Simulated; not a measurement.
Input and command of a plane-wave DFT calculation:

```yaml
crystal:
  lattice:
    - [7.3984748647, -7.3933343584, 0.0]
    - [7.3984748647, 7.3933343584, 0.0]
    - [-7.3833396943, 0.0, 7.5502342859]
  atoms:
    - { symbol: Ge, position: [0.25128952, 0.25128952, 0.50011858] }
    - { symbol: Ge, position: [0.74871048, 0.74871048, 0.49988142] }
    - { symbol: Pt, position: [0.25079966, 0.74920034, 0.5] }
    - { symbol: Pt, position: [0.74920034, 0.25079966, 0.5] }
    - { symbol: Pt, position: [0.69280135, 0.69280135, 0.0022675] }
    - { symbol: Pt, position: [0.30719865, 0.30719865, 0.9977325] }
    - { symbol: Pt, position: [0.8084247, 0.1915753, 0.0] }
    - { symbol: Pt, position: [0.1915753, 0.8084247, 0.0] }
basis:
  ecutwfc: 420
kpoints:
  mp_grid: { grid: [4, 4, 4] }
hamiltonian:
  xc: pbe
scf:
  occupations: { method: gaussian, width: 0.1 }
  max_iter: 53
output:
  forces: true
  stress: true
  eigenvalues: true
```

```bash
dft run input.yaml --threads 2 --pin off --max-ram 5120MiB --backend cpu --events-out ev --progress --plain --runs-dir out
```

Processor: Intel(R) Xeon(R) Processor @ 2.50GHz (Skylake/Cascade Lake), 2 threads, on a host shared with other jobs.

How long does it run, and how much memory does it take?

About 3.1 min on 2 threads of Intel(R) Xeon(R) Processor @ 2.50GHz (Skylake/Cascade Lake), with other jobs on the host, peak memory 1.8 GiB. It solves 82 bands at 24 k points (the mesh reduced by symmetry) with about 16205 plane waves, in 29 SCF iterations.
